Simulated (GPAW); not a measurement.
Crystal: TiSeS.

```xyz
3
Lattice="3.4883 0.0000 0.0000 -1.7441 3.0209 0.0000 0.0000 0.0000 6.1819" Properties=species:S:1:pos:R:3 pbc="T T T"
Se    1.7441    1.0070    1.5035
Ti    0.0000    2.0140    6.0952
S     0.0000    0.0000    4.7651
```

The cell comes from a database or a generator and needn't be the stable form of this composition.

Base run:

```yaml
Program: GPAW 26.7.0
Functional: LDA
Potentials_or_basis: the program's PAW data sets (release 1.2.1) made for this functional
Cutoff: 600 eV
Basis: pw
k_mesh: 7 × 7 × 4
Occupations: fermi-dirac, width 0.05 eV
Spin: no spin polarisation
```

Its results: pressure -5.2 GPa; largest force 0.259 eV/Å.

Problem. The run is repeated on the same cell with these changes: functional from LDA to r2SCAN; potentials or basis from the program's PAW data sets (release 1.2.1) made for this functional to GPAW PAW data sets (gpaw-data 1.2.1). What comes out?

Solution. Pressure 0.0 GPa; largest force 0.058 eV/Å.

Caveats: the PAW data sets were made with another functional, which shifts forces and pressure a little (some runs).

Not every run made on this cell is shown here.

Wall time of the runs with 3 atoms in the input: LDA band structure, 1.9 min on one thread of Arm Neoverse N1; r2SCAN band structure, 2.8 min on one thread of Arm Neoverse V2. This isn't a like-for-like benchmark. The hosts were shared with other jobs.
